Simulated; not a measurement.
**TlF: a single-point run**

Aim: a sound single-point run of TlF. The structure is shown as the input types it.

Program: an electronic-structure code. Level of theory: density functional or hybrid calculation with the settings of its input, plane waves (as first typed). These are calculated values, not measurements.

### 1 Starting point

Symmetry: Fm-3m, No. 225, cubic system. Conventional cell: a = 5.513 Å, b = 5.513 Å, c = 5.513 Å, α = 90.00°, β = 90.00°, γ = 90.00°. Tl (site symmetry m-3m) has 6 F at 2.76 Å as nearest neighbours. Around F (site symmetry m-3m) lie 6 Tl at 2.76 Å.

Structure file:

```cif
data_structure
_symmetry_space_group_name_H-M 'P 1'
_symmetry_Int_Tables_number 1
_cell_length_a 3.8982
_cell_length_b 3.8980
_cell_length_c 3.8979
_cell_angle_alpha 60.005
_cell_angle_beta 59.999
_cell_angle_gamma 59.996
_cell_volume 41.88
loop_
_atom_site_label
_atom_site_type_symbol
_atom_site_fract_x
_atom_site_fract_y
_atom_site_fract_z
_atom_site_occupancy
Tl1 Tl 0.00000 0.00000 0.00000 1
F1 F 0.50000 0.50000 0.50000 1
```

### 2 Input and run

File input.yaml:

```yaml
crystal:
  lattice:
    - [0.0, 2.7563748141, 2.7565477204]
    - [2.7560686216, 0.0, 2.7565477204]
    - [2.7560686216, 2.7563748141, 0.0]
  atoms:
    - { symbol: Tl, position: [0.0, 0.0, 0.0] }
    - { symbol: F, position: [0.5, 0.5, 0.5] }
kpoints:
  mp_grid: { grid: [6, 6, 6] }
hamiltonian:
  xc: pbe
scf:
  occupations: { method: fixed }
  n_extra_bands: 4
  convergence: { dr2_threshold: 1.0 }
  max_iter: 100
output:
  forces: true
  stress: true
  eigenvalues: true
```

Launch:

```
dft run input.yaml --threads 4 --pin off --max-ram 3686MiB --backend cpu --events-out ev --progress --plain --runs-dir out
```

**Question.** How will this run end, and is anything wrong with its input?

This run ends as converged, with warnings (force scf threshold loose, stress scf threshold loose). Its log warns: «scf.convergence.dr2_threshold = 1e0 eV is looser than this run's default, which is 1e-7 eV or tighter. The error in the forces grows as the threshold's square root ...»

The threshold asked is loose, but the program put off the close and ended at dr2 = 2.0e-10, so little accuracy was lost here.

To check: delete scf.convergence.dr2_threshold (the default then holds).

Of two timed runs behind this (inputs of 2 atoms), the shorter took 0.53 s of wall time and the longer 0.58 s, on 4 threads of Arm Neoverse V1. Among them: PBE single point, 0.53 s. The hosts were shared, so the times are rough. The program was a development build.
